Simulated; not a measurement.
**TiPd: enthalpy against pressure**

TiPd, Pm-3m, a = 3.132 Å. The structure is a COD entry; whether it is the stable form wasn't checked. The program: PBEsol, PAW, 420 eV, Γ-centred 14×14×14 mesh on 2 atoms, Gaussian smearing 0.10 eV; no spin polarisation. Cell and atoms are relaxed at each pressure, and no other structure is tried, so the rows at high pressure may lie past a change of phase. y is the enthalpy over the state at zero pressure; there V0 = 15.360 Å³/atom. The pressures are the targets, met within 0.07 GPa.

| P (GPa) | y (eV/atom) |
| --- | --- |
| -2.0 | -0.1928 |
| 0.0 | 0.0000 |
| 2.0 | 0.1906 |
| 5.0 | 0.4725 |
| 10.0 | ? |
| 20.0 | 1.8226 |
| 40.0 | 3.5047 |

Q: Fit y = c1 P + c2 P² + c3 P³ to the other rows, say what c1 and c2 mean, and predict the missing value.

A: Least squares on the rows shown. y = 0.095800 P − 0.00026250 P² + 1.4486×10⁻⁶ P³. Since dH/dP = V, c1 is V0: 0.095800 eV/GPa × 160.2 = 15.347 Å³ against 15.360; c2 = −V0/(2B0) gives B0 = 182 GPa, where a Birch–Murnaghan fit to the volumes of the same runs (not shown) gives 170 GPa: a cubic over this range folds the higher terms into c2. At P = 10.0 the fit asked for gives 0.9332 eV/atom. The run gave 0.9328 eV/atom, so the fit is 0.0004 eV/atom too high, a small miss on the scale of the series.

Run times: 7 of the runs behind this (inputs of 2 atoms) took 13 to 19 s of wall time each (median 16 s), on one thread of Arm Neoverse V1 or Intel Xeon 6975P-C (Granite Rapids). Among them: PBEsol cell relaxation, 19 s. The hosts were shared, so the times are rough. The program was a development build.
